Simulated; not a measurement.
# Settings compared: RbBe₂F₅

Launch command:

```bash
dft run input.yaml --threads 1 --pin off --max-ram 2560MiB --backend cpu --events-out ev --progress --plain --runs-dir out
```

input.yaml:

```yaml
crystal:
  lattice:
    - [3.956796, 2.336201, 0.0]
    - [3.993499, -2.336201, 0.0]
    - [0.106412, -0.034282, -6.096192]
  atoms:
    - { symbol: F, position: [0.323, 0.315, 0.2] }
    - { symbol: F, position: [0.584, 0.916, 0.475] }
    - { symbol: Be, position: [0.695, 0.605, 0.587] }
    - { symbol: F, position: [0.661, 0.673, 0.825] }
    - { symbol: F, position: [0.034, 0.366, 0.533] }
    - { symbol: Be, position: [0.36, 0.26, 0.437] }
    - { symbol: F, position: [0.47, 0.48, 0.53] }
    - { symbol: Rb, position: [0.0, 0.0, 0.0] }
kpoints:
  mp_grid: { grid: [5, 5, 3], shift: [0.0, 0.5, 0.0] }
magnetization:
  spin_polarized: false
scf:
  occupations: { method: fermi_dirac }
hamiltonian:
  pseudopotentials: { kind: paw }
  xc: pbe
basis:
  ecutwfc: 420
output:
  forces: true
  stress: true
  eigenvalues: true
```

Origin of the cell: a database entry, scaled a little.

The smearing width isn't typed, so it takes its default of 0.1 eV.

Output of this run (shortened):

```
Pseudopotentials: kind: paw
Pseudopotential: F, paw, valence charge 7, recommended cutoff 420 eV (normal), F.paw
Pseudopotential: Be, paw, valence charge 2, recommended cutoff 420 eV (normal), Be.paw
Pseudopotential: Rb, paw, valence charge 9, recommended cutoff 420 eV (normal), Rb.paw
Functional definition: PBE
  exchange = pbe_x(kappa = kappa, mu = beta*pi^2/3)
  correlation = pbe_c(beta = beta)
Crystal: 8 atoms, lattice volume = 113.228 Å³
Basis set: ecut = 420 eV, 2225 PW (Γ), exchange–correlation on 64×64×90 points (8 copies of the dense FFT grid, shifted against one another)
Bands: 32, of which v1, the nominal top of the filled ones, is band 24 counted from 1 (23 counted from 0)
Symmetry: 1 space group operations
Space group: P1 (ITA 1), of the structure as read, at distance tolerance 4.8e-5 Å
[… 7 lines left out …]
Initial density: superposition of atomic densities (neutral atoms: chi_scale 0, normalization atom), corrected by the library's trained network
Functional: x = pbe(κ = 0.804, μ = 0.219515), c = pbe(β = 0.066725)
SCF iter   1: F=—  HF=-7505.059274 eV  Δρ=1.05e-3  dr2=4.47e-4  defer=7
SCF iter   2: F=—  HF=-7505.061577 eV  Δρ=5.66e-4  dr2=1.26e-4  defer=9
SCF iter   3: F=—  HF=-7505.062081 eV  Δρ=4.54e-4  dr2=1.25e-4
SCF iter   4: F=—  HF=-7505.062057 eV  Δρ=6.29e-5  dr2=2.91e-6
SCF iter   5: F=—  HF=-7505.061976 eV  Δρ=1.88e-5  dr2=3.73e-7
SCF iter   6: F=-7505.061977 eV  HF=-7505.061977 eV  Δρ=1.13e-5  dr2=8.35e-8
SCF 1 converged in 6 iterations: F = -7505.061977 eV  dr2 = 8.35e-8
SCF converged after 6 iterations
Free energy (F): -7505.061977 eV
Harris-Foulkes:  -7505.061977 eV  (|F-HF|=5.82e-8)
Internal energy: -7505.061977 eV  (E = F + TS)
E sigma→0 (E₀):  -7505.061977 eV
Fermi energy:    3.833308 eV
--- Per-component energies (eV) ---
  E_band       = -362.170198
  E_kinetic    = 1286.504677
  E_local      = -4358.405056  (includes V_loc(G=0)·N_el)
  E_nonlocal   = 554.079579
  E_hartree    = 1613.245683
  E_xc         = -572.998657
  E_vxc        = -694.800064  (∫ρ·V_xc dr)
  E_paw        = -3744.928081  (= ΣΔE_a)
  E_vpaw       = -376.048988  (= ΣTr[D̂ρ^β])
  E_aug_tail   = 0.010536  (compensation charges beyond the density's cutoff)
  E_ewald      = -2282.570658
  E_smearing   = -0.000000  (= −TS)
  Σ components = -7505.061977   (vs F -7505.061977, Δ=0.00e0)
--- Forces (eV/Å), atoms counted from 1 ---
  atom   1  F      0.182022    -0.291871     1.995589
  atom   2  F      0.953654     0.889848     1.008341
  atom   3  Be    -0.204716    -0.255010    -1.814644
  atom   4  F      0.158120    -0.044090    -1.552466
  atom   5  F     -1.324891     0.747191    -0.630576
  atom   6  Be     0.566718    -0.684300     1.473310
  atom   7  F     -0.233536    -0.414178    -0.396369
  atom   8  Rb    -0.097389     0.052415    -0.083158
  max |Σ_I F_I| component: 2.58e-5 eV/Å
--- Stress (GPa, compression-positive) ---
       16.067501      -0.258666       0.761163
       -0.258663      16.750691      -0.662272
        0.761135      -0.662262      13.428263
  P = ⅓ Tr σ = 15.4155 GPa (154.155 kbar)
```

The same input was run again with these changes:

1. `hamiltonian.dispersion` default → d3bjatm; `kpoints.mp_grid.grid` [5, 5, 3] → [6, 6, 4]; `scf.eigensolver.kind` default → davidson; `basis.precision` default → f64
2. `kpoints.mp_grid.grid` [5, 5, 3] → [2, 2, 1]; `hamiltonian.dispersion` default → d4
3. `hamiltonian.xc` pbe → r2scan
4. `kpoints.mp_grid` misspelt as mp-grid; `scf.max_iter` default → 80

```json
{"run": "base", "end": "converged", "SCF iterations": "6", "P (GPa)": "15.42", "max force component (eV/Å)": "1.996", "moment (μB)": "–", "ΔE(σ→0) (meV/atom)": "0"}
{"run": "1", "end": "converged", "SCF iterations": "6", "P (GPa)": "14.35", "max force component (eV/Å)": "1.990", "moment (μB)": "–", "ΔE(σ→0) (meV/atom)": "–"}
{"run": "2", "end": "converged", "SCF iterations": "7", "P (GPa)": "14.64", "max force component (eV/Å)": "1.975", "moment (μB)": "–", "ΔE(σ→0) (meV/atom)": "–"}
{"run": "3", "end": "converged", "SCF iterations": "7", "P (GPa)": "12.74", "max force component (eV/Å)": "1.867", "moment (μB)": "–", "ΔE(σ→0) (meV/atom)": "–"}
{"run": "4", "end": "input refused", "SCF iterations": "0", "P (GPa)": "–", "max force component (eV/Å)": "–", "moment (μB)": "–", "ΔE(σ→0) (meV/atom)": "–"}
```

Energies are compared only where functional, datasets, charge and starting cell are the same.

Not properties of the system: run 2 (too coarse or loose: `kpoints.mp_grid.grid` = [2, 2, 1]).

Run 3: the cutoff lies below the datasets' advice.

The base run took 27 s on 1 thread of Arm Neoverse N1, with other jobs on the host, peak memory 0.43 GiB, from the program's own first density.
